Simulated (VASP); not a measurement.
# Cohesive energy: which SIGMA of the atom is enough?

VASP 6.6.1, cohesive energy. Wanted: cohesive energy within 0.01 eV/atom.

For each material the setting was tightened step by step while the others stayed fixed. A value counts as enough if it and every tighter one keep the quantity within half of the tolerance of the tightest run.

| Material | Functional | SIGMA of the atom |
|---|---|---|
| Ge (Fd-3m) | LDA | 0.01 |
| MoTe₂ (P6_3/mmc) | LDA | 0.01 |
| NbAs (I4_1md) | RPBE | 0.01 |
| Bi₂Te₃ (R-3m) | PBEsol | 0.05 |
| PbS (Cmcm) | r2SCAN | 0.1 |
| SnTe (Fm-3m) | SCAN | 0.1 |
| BaTiO₃ (Pm-3m) | PBEsol | 0.1 |
| C (Fd-3m) | PBE | 0.1 |

## The tuned input of one series: Bi₂Te₃ (R-3m), cohesive energy

PBEsol; PAW potentials Bi_d, Te (PBE set).

INCAR.step1:
```
SYSTEM = Bi2Te3
ALGO = All ; EDIFF = 1E-6
ENCUT = 240 ; GGA = PS
ISEARCH = 1 ; ISMEAR = 0
ISPIN = 2 ; ISYM = 0
LASPH = .False. ; LCHARG = .False.
LMAXMIX = 4 ; LREAL = .False.
LWAVE = .False. ; MAGMOM = 3
NBANDS = 14 ; NELM = 300
PREC = Normal ; SIGMA = 0.05
```

INCAR.step2, as INCAR.step1 but for:
```
- MAGMOM = 3
- NBANDS = 14
+ MAGMOM = 2
+ NBANDS = 9
```

INCAR.step3:
```
SYSTEM = Bi2Te3
ALGO = Normal ; EDIFF = 1E-6
ENCUT = 240 ; GGA = PS
ISMEAR = 0 ; KPAR = 4
LASPH = .False. ; LCHARG = .False.
LREAL = .False. ; LWAVE = .False.
NELM = 120 ; PREC = Normal
SIGMA = 0.2
```

KPOINTS.step1:
```
Automatic mesh
0
Gamma
  1 1 1
  0 0 0
```

KPOINTS.step3:
```
Automatic mesh
0
Gamma
  4 4 4
  0 0 0
```

POSCAR.step1:
```
Bi
1.0
   10.0000000000      0.0000000000      0.0000000000
    0.0000000000     10.4000000000      0.0000000000
    0.0000000000      0.0000000000     10.8000000000
Bi
1
Direct
    0.5000000000      0.5000000000      0.5000000000
```

POSCAR.step2:
```
Te
1.0
   10.0000000000      0.0000000000      0.0000000000
    0.0000000000     10.4000000000      0.0000000000
    0.0000000000      0.0000000000     10.8000000000
Te
1
Direct
    0.5000000000      0.5000000000      0.5000000000
```

POSCAR.step3:
```
Bi2Te3
1.0
   10.3874846096      0.0000000000      0.0000000000
    9.4650953313      4.2792297069      0.0000000000
    9.4650953313      2.0402042073      3.7615653228
Bi Te
2 3
Direct
    0.6000000000      0.6000000000      0.6000000000
    0.3998987395      0.3998987395      0.3998987395
    0.7903771500      0.7903771500      0.7903771500
    0.2095215894      0.2095215894      0.2095215894
   -0.0000506303     -0.0000506303     -0.0000506303
```

Commands (each step's output is kept before the next begins):
```
cat potpaw_PBE.64/Bi_d/POTCAR > POTCAR
cp INCAR.step1 INCAR
cp KPOINTS.step1 KPOINTS
cp POSCAR.step1 POSCAR
mpirun -np 4 vasp_gam > vasp.out
cat potpaw_PBE.64/Te/POTCAR > POTCAR
rm WAVECAR CHG
cp INCAR.step2 INCAR
cp POSCAR.step2 POSCAR
mpirun -np 4 vasp_gam > vasp.out
cat potpaw_PBE.64/Bi_d/POTCAR potpaw_PBE.64/Te/POTCAR > POTCAR
rm WAVECAR CHG
cp INCAR.step3 INCAR
cp KPOINTS.step3 KPOINTS
cp POSCAR.step3 POSCAR
mpirun -np 4 vasp_std > vasp.out
```

Wall-clock times: LDA relaxation (2 runs, 2 to 6 atoms), 12 to 18 min each; PBE relaxation (2 atoms), 38 min; r2SCAN relaxation (4 atoms), 86 min; RPBE relaxation (4 atoms), 88 min; PBEsol relaxation (2 runs, 5 atoms), 62 min to 2 h each; SCAN relaxation (2 atoms), 2.1 h. They ran on 4 MPI ranks of various AMD EPYC and Intel Xeon processors. Each time covers all that its run computed. The hosts were shared, so the times are rough.
